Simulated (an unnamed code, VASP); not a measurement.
# Cross-check of InAs between VASP and the unnamed code

Aim: how closely do two programs agree when they are given the same cell, functional and k mesh? The cell is taken from a series of runs on this material, whose earlier steps may have relaxed, scaled, displaced or heated it; both programs get it as it stands.

Main program and level: unnamed code; plane waves, with VASP 6.6.1 beside it; LDA.

## (1) The structure

The structure is trigonal, space group R3m (No. 160). Conventional cell: a = 4.431 Å, b = 4.431 Å, c = 10.191 Å, α = 90.00°, β = 90.00°, γ = 120.00°. As has 4 In at 2.62 to 2.67 Å nearest. In has 4 As at 2.62 to 2.67 Å nearest. Farther neighbours are not listed.

As a file:

```cif
data_structure
_symmetry_space_group_name_H-M 'R3m:H'
_symmetry_Int_Tables_number 160
_cell_length_a 4.4312
_cell_length_b 4.4312
_cell_length_c 10.1908
_cell_angle_alpha 90.000
_cell_angle_beta 90.000
_cell_angle_gamma 120.000
_cell_volume 173.29
loop_
_atom_site_label
_atom_site_type_symbol
_atom_site_symmetry_multiplicity
_atom_site_Wyckoff_symbol
_atom_site_fract_x
_atom_site_fract_y
_atom_site_fract_z
_atom_site_occupancy
As1 As 3 a 0.33333 0.66667 0.41326 1
In1 In 3 a 0.33333 0.66667 0.67007 1
```

## (2) VASP: zone-centre phonons, LDA

Second derivatives magnify differences that forces hide, and they need a tight electronic threshold.

Lines of VASP's logs that name or quote its potential files are left out.

INCAR reads:

```
SYSTEM = InAs
PREC = Accurate
ENCUT = 500
EDIFF = 1E-08
NELM = 120
ISMEAR = 0
SIGMA = 0.015
LREAL = .FALSE.
ALGO = Normal
GGA = PW92
NBANDS = 15
LORBIT = 11
LWAVE = .FALSE.
LCHARG = .FALSE.
ISIF = 2
ISYM = 2
IBRION = 8
LASPH = .TRUE.
GGA_COMPAT = .FALSE.
EFERMI = MIDGAP
KPAR = 2
```

POSCAR reads:

```
InAs
1.0
   -0.1276472429      3.0056535597      3.0056535597
    3.0056535597     -0.1276472429      3.0056535597
    3.0056535597      3.0056535597     -0.1276472429
As In
1 1
Direct
    0.7465967193      0.7465967193      0.7465967193
    0.0034032807      0.0034032807      0.0034032807
```

KPOINTS reads:

```
Points of the shifted mesh
1728
Reciprocal
 0.0416666667  0.0416666667  0.0416666667 1
 0.0416666667  0.0416666667  0.1250000000 1
 0.0416666667  0.0416666667  0.2083333333 1
 0.0416666667  0.0416666667  0.2916666667 1
 0.0416666667  0.0416666667  0.3750000000 1
 0.0416666667  0.0416666667  0.4583333333 1
 0.0416666667  0.0416666667  0.5416666667 1
 0.0416666667  0.0416666667  0.6250000000 1
 0.0416666667  0.0416666667  0.7083333333 1
 0.0416666667  0.0416666667  0.7916666667 1
 0.0416666667  0.0416666667  0.8750000000 1
 0.0416666667  0.0416666667  0.9583333333 1
 0.0416666667  0.1250000000  0.0416666667 1
 0.0416666667  0.1250000000  0.1250000000 1
 0.0416666667  0.1250000000  0.2083333333 1
 0.0416666667  0.1250000000  0.2916666667 1
 0.0416666667  0.1250000000  0.3750000000 1
 0.0416666667  0.1250000000  0.4583333333 1
 0.0416666667  0.1250000000  0.5416666667 1
 0.0416666667  0.1250000000  0.6250000000 1
 0.0416666667  0.1250000000  0.7083333333 1
 0.0416666667  0.1250000000  0.7916666667 1
 0.0416666667  0.1250000000  0.8750000000 1
 0.0416666667  0.1250000000  0.9583333333 1
 0.0416666667  0.2083333333  0.0416666667 1
 0.0416666667  0.2083333333  0.1250000000 1
 0.0416666667  0.2083333333  0.2083333333 1
 0.0416666667  0.2083333333  0.2916666667 1
 0.0416666667  0.2083333333  0.3750000000 1
 0.0416666667  0.2083333333  0.4583333333 1
 0.0416666667  0.2083333333  0.5416666667 1
 0.0416666667  0.2083333333  0.6250000000 1
 0.0416666667  0.2083333333  0.7083333333 1
 0.0416666667  0.2083333333  0.7916666667 1
 0.0416666667  0.2083333333  0.8750000000 1
 0.0416666667  0.2083333333  0.9583333333 1
 0.0416666667  0.2916666667  0.0416666667 1
 0.0416666667  0.2916666667  0.1250000000 1
 0.0416666667  0.2916666667  0.2083333333 1
 0.0416666667  0.2916666667  0.2916666667 1
 0.0416666667  0.2916666667  0.3750000000 1
 0.0416666667  0.2916666667  0.4583333333 1
 0.0416666667  0.2916666667  0.5416666667 1
 0.0416666667  0.2916666667  0.6250000000 1
 0.0416666667  0.2916666667  0.7083333333 1
 0.0416666667  0.2916666667  0.7916666667 1
 0.0416666667  0.2916666667  0.8750000000 1
 0.0416666667  0.2916666667  0.9583333333 1
 0.0416666667  0.3750000000  0.0416666667 1
 0.0416666667  0.3750000000  0.1250000000 1
 0.0416666667  0.3750000000  0.2083333333 1
 0.0416666667  0.3750000000  0.2916666667 1
 0.0416666667  0.3750000000  0.3750000000 1
 0.0416666667  0.3750000000  0.4583333333 1
 0.0416666667  0.3750000000  0.5416666667 1
 0.0416666667  0.3750000000  0.6250000000 1
 0.0416666667  0.3750000000  0.7083333333 1
 0.0416666667  0.3750000000  0.7916666667 1
 0.0416666667  0.3750000000  0.8750000000 1
 0.0416666667  0.3750000000  0.9583333333 1
 0.0416666667  0.4583333333  0.0416666667 1
 0.0416666667  0.4583333333  0.1250000000 1
 0.0416666667  0.4583333333  0.2083333333 1
 0.0416666667  0.4583333333  0.2916666667 1
 0.0416666667  0.4583333333  0.3750000000 1
 0.0416666667  0.4583333333  0.4583333333 1
 0.0416666667  0.4583333333  0.5416666667 1
 0.0416666667  0.4583333333  0.6250000000 1
 0.0416666667  0.4583333333  0.7083333333 1
 0.0416666667  0.4583333333  0.7916666667 1
 0.0416666667  0.4583333333  0.8750000000 1
 0.0416666667  0.4583333333  0.9583333333 1
 0.0416666667  0.5416666667  0.0416666667 1
 0.0416666667  0.5416666667  0.1250000000 1
 0.0416666667  0.5416666667  0.2083333333 1
 0.0416666667  0.5416666667  0.2916666667 1
 0.0416666667  0.5416666667  0.3750000000 1
 0.0416666667  0.5416666667  0.4583333333 1
 0.0416666667  0.5416666667  0.5416666667 1
 0.0416666667  0.5416666667  0.6250000000 1
 0.0416666667  0.5416666667  0.7083333333 1
 0.0416666667  0.5416666667  0.7916666667 1
 0.0416666667  0.5416666667  0.8750000000 1
 0.0416666667  0.5416666667  0.9583333333 1
 0.0416666667  0.6250000000  0.0416666667 1
 0.0416666667  0.6250000000  0.1250000000 1
 0.0416666667  0.6250000000  0.2083333333 1
 0.0416666667  0.6250000000  0.2916666667 1
 0.0416666667  0.6250000000  0.3750000000 1
 0.0416666667  0.6250000000  0.4583333333 1
 0.0416666667  0.6250000000  0.5416666667 1
 0.0416666667  0.6250000000  0.6250000000 1
 0.0416666667  0.6250000000  0.7083333333 1
 0.0416666667  0.6250000000  0.7916666667 1
 0.0416666667  0.6250000000  0.8750000000 1
 0.0416666667  0.6250000000  0.9583333333 1
 0.0416666667  0.7083333333  0.0416666667 1
 0.0416666667  0.7083333333  0.1250000000 1
 0.0416666667  0.7083333333  0.2083333333 1
 0.0416666667  0.7083333333  0.2916666667 1
 0.0416666667  0.7083333333  0.3750000000 1
 0.0416666667  0.7083333333  0.4583333333 1
 0.0416666667  0.7083333333  0.5416666667 1
 0.0416666667  0.7083333333  0.6250000000 1
 0.0416666667  0.7083333333  0.7083333333 1
 0.0416666667  0.7083333333  0.7916666667 1
 0.0416666667  0.7083333333  0.8750000000 1
 0.0416666667  0.7083333333  0.9583333333 1
 0.0416666667  0.7916666667  0.0416666667 1
 0.0416666667  0.7916666667  0.1250000000 1
 0.0416666667  0.7916666667  0.2083333333 1
 0.0416666667  0.7916666667  0.2916666667 1
[... 1390 lines left out ...]
 0.8750000000  0.4583333333  0.1250000000 1
 0.8750000000  0.4583333333  0.2083333333 1
 0.8750000000  0.4583333333  0.2916666667 1
 0.8750000000  0.4583333333  0.3750000000 1
 0.8750000000  0.4583333333  0.4583333333 1
 0.8750000000  0.4583333333  0.5416666667 1
 0.8750000000  0.4583333333  0.6250000000 1
 0.8750000000  0.4583333333  0.7083333333 1
 0.8750000000  0.4583333333  0.7916666667 1
 0.8750000000  0.4583333333  0.8750000000 1
 0.8750000000  0.4583333333  0.9583333333 1
 0.8750000000  0.5416666667  0.0416666667 1
 0.8750000000  0.5416666667  0.1250000000 1
 0.8750000000  0.5416666667  0.2083333333 1
 0.8750000000  0.5416666667  0.2916666667 1
 0.8750000000  0.5416666667  0.3750000000 1
 0.8750000000  0.5416666667  0.4583333333 1
 0.8750000000  0.5416666667  0.5416666667 1
 0.8750000000  0.5416666667  0.6250000000 1
 0.8750000000  0.5416666667  0.7083333333 1
 0.8750000000  0.5416666667  0.7916666667 1
 0.8750000000  0.5416666667  0.8750000000 1
 0.8750000000  0.5416666667  0.9583333333 1
 0.8750000000  0.6250000000  0.0416666667 1
 0.8750000000  0.6250000000  0.1250000000 1
 0.8750000000  0.6250000000  0.2083333333 1
 0.8750000000  0.6250000000  0.2916666667 1
 0.8750000000  0.6250000000  0.3750000000 1
 0.8750000000  0.6250000000  0.4583333333 1
 0.8750000000  0.6250000000  0.5416666667 1
 0.8750000000  0.6250000000  0.6250000000 1
 0.8750000000  0.6250000000  0.7083333333 1
 0.8750000000  0.6250000000  0.7916666667 1
 0.8750000000  0.6250000000  0.8750000000 1
 0.8750000000  0.6250000000  0.9583333333 1
 0.8750000000  0.7083333333  0.0416666667 1
 0.8750000000  0.7083333333  0.1250000000 1
 0.8750000000  0.7083333333  0.2083333333 1
 0.8750000000  0.7083333333  0.2916666667 1
 0.8750000000  0.7083333333  0.3750000000 1
 0.8750000000  0.7083333333  0.4583333333 1
 0.8750000000  0.7083333333  0.5416666667 1
 0.8750000000  0.7083333333  0.6250000000 1
 0.8750000000  0.7083333333  0.7083333333 1
 0.8750000000  0.7083333333  0.7916666667 1
 0.8750000000  0.7083333333  0.8750000000 1
 0.8750000000  0.7083333333  0.9583333333 1
 0.8750000000  0.7916666667  0.0416666667 1
 0.8750000000  0.7916666667  0.1250000000 1
 0.8750000000  0.7916666667  0.2083333333 1
 0.8750000000  0.7916666667  0.2916666667 1
 0.8750000000  0.7916666667  0.3750000000 1
 0.8750000000  0.7916666667  0.4583333333 1
 0.8750000000  0.7916666667  0.5416666667 1
 0.8750000000  0.7916666667  0.6250000000 1
 0.8750000000  0.7916666667  0.7083333333 1
 0.8750000000  0.7916666667  0.7916666667 1
 0.8750000000  0.7916666667  0.8750000000 1
 0.8750000000  0.7916666667  0.9583333333 1
 0.8750000000  0.8750000000  0.0416666667 1
 0.8750000000  0.8750000000  0.1250000000 1
 0.8750000000  0.8750000000  0.2083333333 1
 0.8750000000  0.8750000000  0.2916666667 1
 0.8750000000  0.8750000000  0.3750000000 1
 0.8750000000  0.8750000000  0.4583333333 1
 0.8750000000  0.8750000000  0.5416666667 1
 0.8750000000  0.8750000000  0.6250000000 1
 0.8750000000  0.8750000000  0.7083333333 1
 0.8750000000  0.8750000000  0.7916666667 1
 0.8750000000  0.8750000000  0.8750000000 1
 0.8750000000  0.8750000000  0.9583333333 1
 0.8750000000  0.9583333333  0.0416666667 1
 0.8750000000  0.9583333333  0.1250000000 1
 0.8750000000  0.9583333333  0.2083333333 1
 0.8750000000  0.9583333333  0.2916666667 1
 0.8750000000  0.9583333333  0.3750000000 1
 0.8750000000  0.9583333333  0.4583333333 1
 0.8750000000  0.9583333333  0.5416666667 1
 0.8750000000  0.9583333333  0.6250000000 1
 0.8750000000  0.9583333333  0.7083333333 1
 0.8750000000  0.9583333333  0.7916666667 1
 0.8750000000  0.9583333333  0.8750000000 1
 0.8750000000  0.9583333333  0.9583333333 1
 0.9583333333  0.0416666667  0.0416666667 1
 0.9583333333  0.0416666667  0.1250000000 1
 0.9583333333  0.0416666667  0.2083333333 1
 0.9583333333  0.0416666667  0.2916666667 1
 0.9583333333  0.0416666667  0.3750000000 1
 0.9583333333  0.0416666667  0.4583333333 1
 0.9583333333  0.0416666667  0.5416666667 1
 0.9583333333  0.0416666667  0.6250000000 1
 0.9583333333  0.0416666667  0.7083333333 1
 0.9583333333  0.0416666667  0.7916666667 1
 0.9583333333  0.0416666667  0.8750000000 1
 0.9583333333  0.0416666667  0.9583333333 1
 0.9583333333  0.1250000000  0.0416666667 1
 0.9583333333  0.1250000000  0.1250000000 1
 0.9583333333  0.1250000000  0.2083333333 1
 0.9583333333  0.1250000000  0.2916666667 1
 0.9583333333  0.1250000000  0.3750000000 1
 0.9583333333  0.1250000000  0.4583333333 1
 0.9583333333  0.1250000000  0.5416666667 1
 0.9583333333  0.1250000000  0.6250000000 1
 0.9583333333  0.1250000000  0.7083333333 1
 0.9583333333  0.1250000000  0.7916666667 1
 0.9583333333  0.1250000000  0.8750000000 1
 0.9583333333  0.1250000000  0.9583333333 1
 0.9583333333  0.2083333333  0.0416666667 1
 0.9583333333  0.2083333333  0.1250000000 1
 0.9583333333  0.2083333333  0.2083333333 1
 0.9583333333  0.2083333333  0.2916666667 1
 0.9583333333  0.2083333333  0.3750000000 1
 0.9583333333  0.2083333333  0.4583333333 1
 0.9583333333  0.2083333333  0.5416666667 1
 0.9583333333  0.2083333333  0.6250000000 1
 0.9583333333  0.2083333333  0.7083333333 1
 0.9583333333  0.2083333333  0.7916666667 1
 0.9583333333  0.2083333333  0.8750000000 1
 0.9583333333  0.2083333333  0.9583333333 1
 0.9583333333  0.2916666667  0.0416666667 1
 0.9583333333  0.2916666667  0.1250000000 1
 0.9583333333  0.2916666667  0.2083333333 1
 0.9583333333  0.2916666667  0.2916666667 1
 0.9583333333  0.2916666667  0.3750000000 1
 0.9583333333  0.2916666667  0.4583333333 1
 0.9583333333  0.2916666667  0.5416666667 1
 0.9583333333  0.2916666667  0.6250000000 1
 0.9583333333  0.2916666667  0.7083333333 1
 0.9583333333  0.2916666667  0.7916666667 1
 0.9583333333  0.2916666667  0.8750000000 1
 0.9583333333  0.2916666667  0.9583333333 1
 0.9583333333  0.3750000000  0.0416666667 1
 0.9583333333  0.3750000000  0.1250000000 1
 0.9583333333  0.3750000000  0.2083333333 1
 0.9583333333  0.3750000000  0.2916666667 1
 0.9583333333  0.3750000000  0.3750000000 1
 0.9583333333  0.3750000000  0.4583333333 1
 0.9583333333  0.3750000000  0.5416666667 1
 0.9583333333  0.3750000000  0.6250000000 1
 0.9583333333  0.3750000000  0.7083333333 1
 0.9583333333  0.3750000000  0.7916666667 1
 0.9583333333  0.3750000000  0.8750000000 1
 0.9583333333  0.3750000000  0.9583333333 1
 0.9583333333  0.4583333333  0.0416666667 1
 0.9583333333  0.4583333333  0.1250000000 1
 0.9583333333  0.4583333333  0.2083333333 1
 0.9583333333  0.4583333333  0.2916666667 1
 0.9583333333  0.4583333333  0.3750000000 1
 0.9583333333  0.4583333333  0.4583333333 1
 0.9583333333  0.4583333333  0.5416666667 1
 0.9583333333  0.4583333333  0.6250000000 1
 0.9583333333  0.4583333333  0.7083333333 1
 0.9583333333  0.4583333333  0.7916666667 1
 0.9583333333  0.4583333333  0.8750000000 1
 0.9583333333  0.4583333333  0.9583333333 1
 0.9583333333  0.5416666667  0.0416666667 1
 0.9583333333  0.5416666667  0.1250000000 1
 0.9583333333  0.5416666667  0.2083333333 1
 0.9583333333  0.5416666667  0.2916666667 1
 0.9583333333  0.5416666667  0.3750000000 1
 0.9583333333  0.5416666667  0.4583333333 1
 0.9583333333  0.5416666667  0.5416666667 1
 0.9583333333  0.5416666667  0.6250000000 1
 0.9583333333  0.5416666667  0.7083333333 1
 0.9583333333  0.5416666667  0.7916666667 1
 0.9583333333  0.5416666667  0.8750000000 1
 0.9583333333  0.5416666667  0.9583333333 1
 0.9583333333  0.6250000000  0.0416666667 1
 0.9583333333  0.6250000000  0.1250000000 1
 0.9583333333  0.6250000000  0.2083333333 1
 0.9583333333  0.6250000000  0.2916666667 1
 0.9583333333  0.6250000000  0.3750000000 1
 0.9583333333  0.6250000000  0.4583333333 1
 0.9583333333  0.6250000000  0.5416666667 1
 0.9583333333  0.6250000000  0.6250000000 1
 0.9583333333  0.6250000000  0.7083333333 1
 0.9583333333  0.6250000000  0.7916666667 1
 0.9583333333  0.6250000000  0.8750000000 1
 0.9583333333  0.6250000000  0.9583333333 1
 0.9583333333  0.7083333333  0.0416666667 1
 0.9583333333  0.7083333333  0.1250000000 1
 0.9583333333  0.7083333333  0.2083333333 1
 0.9583333333  0.7083333333  0.2916666667 1
 0.9583333333  0.7083333333  0.3750000000 1
 0.9583333333  0.7083333333  0.4583333333 1
 0.9583333333  0.7083333333  0.5416666667 1
 0.9583333333  0.7083333333  0.6250000000 1
 0.9583333333  0.7083333333  0.7083333333 1
 0.9583333333  0.7083333333  0.7916666667 1
 0.9583333333  0.7083333333  0.8750000000 1
 0.9583333333  0.7083333333  0.9583333333 1
 0.9583333333  0.7916666667  0.0416666667 1
 0.9583333333  0.7916666667  0.1250000000 1
 0.9583333333  0.7916666667  0.2083333333 1
 0.9583333333  0.7916666667  0.2916666667 1
 0.9583333333  0.7916666667  0.3750000000 1
 0.9583333333  0.7916666667  0.4583333333 1
 0.9583333333  0.7916666667  0.5416666667 1
 0.9583333333  0.7916666667  0.6250000000 1
 0.9583333333  0.7916666667  0.7083333333 1
 0.9583333333  0.7916666667  0.7916666667 1
 0.9583333333  0.7916666667  0.8750000000 1
 0.9583333333  0.7916666667  0.9583333333 1
 0.9583333333  0.8750000000  0.0416666667 1
 0.9583333333  0.8750000000  0.1250000000 1
 0.9583333333  0.8750000000  0.2083333333 1
 0.9583333333  0.8750000000  0.2916666667 1
 0.9583333333  0.8750000000  0.3750000000 1
 0.9583333333  0.8750000000  0.4583333333 1
 0.9583333333  0.8750000000  0.5416666667 1
 0.9583333333  0.8750000000  0.6250000000 1
 0.9583333333  0.8750000000  0.7083333333 1
 0.9583333333  0.8750000000  0.7916666667 1
 0.9583333333  0.8750000000  0.8750000000 1
 0.9583333333  0.8750000000  0.9583333333 1
 0.9583333333  0.9583333333  0.0416666667 1
 0.9583333333  0.9583333333  0.1250000000 1
 0.9583333333  0.9583333333  0.2083333333 1
 0.9583333333  0.9583333333  0.2916666667 1
 0.9583333333  0.9583333333  0.3750000000 1
 0.9583333333  0.9583333333  0.4583333333 1
 0.9583333333  0.9583333333  0.5416666667 1
 0.9583333333  0.9583333333  0.6250000000 1
 0.9583333333  0.9583333333  0.7083333333 1
 0.9583333333  0.9583333333  0.7916666667 1
 0.9583333333  0.9583333333  0.8750000000 1
 0.9583333333  0.9583333333  0.9583333333 1
```

Potentials, in the order of the species: As and In_d (LDA family, release 64).

Launch:

```sh
> mpirun -np 2 vasp_std
```

Numbers of over 12 decimals in the logs are rounded to 6 here.

The log of the run:

```text
[banner, memory and clock lines left out]
running    2 mpi-ranks, on    1 nodes
[...]
|                                                                             |
|               ----> ADVICE to this user running VASP <----                  |
|                                                                             |
|     You enforced a specific xc type in the INCAR file but a different       |
|     [... a line on the potential file left out ...]
|     I HOPE YOU KNOW WHAT YOU ARE DOING!                                     |
|                                                                             |

 LDA part: xc-table for (Slater(with rela. corr.)+PW92), standard interpolation
 POSCAR, INCAR and KPOINTS ok, starting setup
[...]
entering main loop
       N       E                     dE             d eps       ncg     rms          rms(c)
DAV:   1     0.111584115829E+03    0.11158E+03   -0.81810E+03 52093   0.125E+03
DAV:   2    -0.128779575270E+01   -0.11287E+03   -0.10863E+03 55774   0.298E+02
DAV:   3    -0.905048215830E+01   -0.77627E+01   -0.77101E+01 66792   0.797E+01
DAV:   4    -0.925495007513E+01   -0.20447E+00   -0.20440E+00 63145   0.146E+01
[...]
DAV:  12    -0.896421502162E+01    0.26221E-05   -0.46872E-06 76225   0.260E-02    0.554E-03
DAV:  13    -0.896421506693E+01   -0.45312E-07   -0.69829E-07 66946   0.492E-03    0.102E-03
DAV:  14    -0.896421507250E+01   -0.55691E-08   -0.42386E-08 62466   0.202E-03
   1 F= -.89642151E+01 E0= -.89642151E+01  d E =-.119273E-24
 Linear response reoptimize wavefunctions to high precision
DAV:   1    -0.896421507272E+01   -0.21646E-09   -0.30984E-09 56309   0.675E-04
DAV:   2    -0.896421507278E+01   -0.66848E-10   -0.59560E-10 39038   0.217E-04
 Linear response DOF=           2
 Linear response progress:
  Degree of freedom:   1/  2
       N       E                     dE             d eps       ncg     rms          rms(c)
RMM:   1    -0.474173182736E-01   -0.47417E-01    0.65286E-02107739   0.148E+00
RMM:   2    -0.453144804441E-01    0.21028E-02    0.15511E-03 81094   0.541E-01    0.103E-01
RMM:   3    -0.459514014713E-01   -0.63692E-03   -0.18412E-03 95684   0.232E-01    0.441E-02
RMM:   4    -0.460989075905E-01   -0.14751E-03   -0.14589E-04 97553   0.795E-02    0.105E-02
[...]
RMM:   9    -0.461094138978E-01   -0.51988E-06    0.83711E-09102398   0.369E-04    0.147E-04
RMM:  10    -0.461095809510E-01   -0.16705E-06    0.52161E-08107713   0.150E-04    0.610E-05
RMM:  11    -0.461095855725E-01   -0.46215E-08   -0.50919E-08109713   0.597E-05    0.139E-05
 first order change of Fermi-energy   0.11009E-01
 force on displaced ion       1 direction 1 :  -6.639  -0.316  -0.316
 Linear response progress:
  Degree of freedom:   2/  2
       N       E                     dE             d eps       ncg     rms          rms(c)
RMM:   1    -0.235783883576E+00   -0.23578E+00   -0.10384E-01 70049   0.485E+00
RMM:   2    -0.238236926784E+00   -0.24530E-02   -0.12616E-02 88256   0.101E+00    0.772E-02
RMM:   3    -0.238157104612E+00    0.79822E-04   -0.14844E-03 96180   0.312E-01    0.365E-02
RMM:   4    -0.237949104393E+00    0.20800E-03   -0.12634E-04 98336   0.103E-01    0.199E-02
[...]
RMM:  12    -0.237896616891E+00   -0.14261E-07    0.15951E-07108256   0.929E-05    0.604E-06
RMM:  13    -0.237896652097E+00   -0.35206E-07    0.64089E-08113284   0.576E-05    0.649E-06
RMM:  14    -0.237896648705E+00    0.33926E-08    0.73352E-08122206   0.382E-05    0.465E-06
 first order change of Fermi-energy  -0.10997E-01
 force on displaced ion       2 direction 1 :  -6.637  -0.314  -0.314
 Linear response finished
```

(Part 1 of 2 ends here.)

[Lines on the potential files, build, host, timing and source positions are cut from VASP's logs without a mark.]

[Logs are printed without paths, hosts, clocks, repeated set-up lines and the standing remarks that a program may print on its own settings, such as how far it seeks lower states.]

[Hosts, paths, dates, database ids (printed as entryN), source tags and the programs' standing remarks are cut or masked in the printed files.]

[VASP runs that did not converge can be left out without a line of their own.]
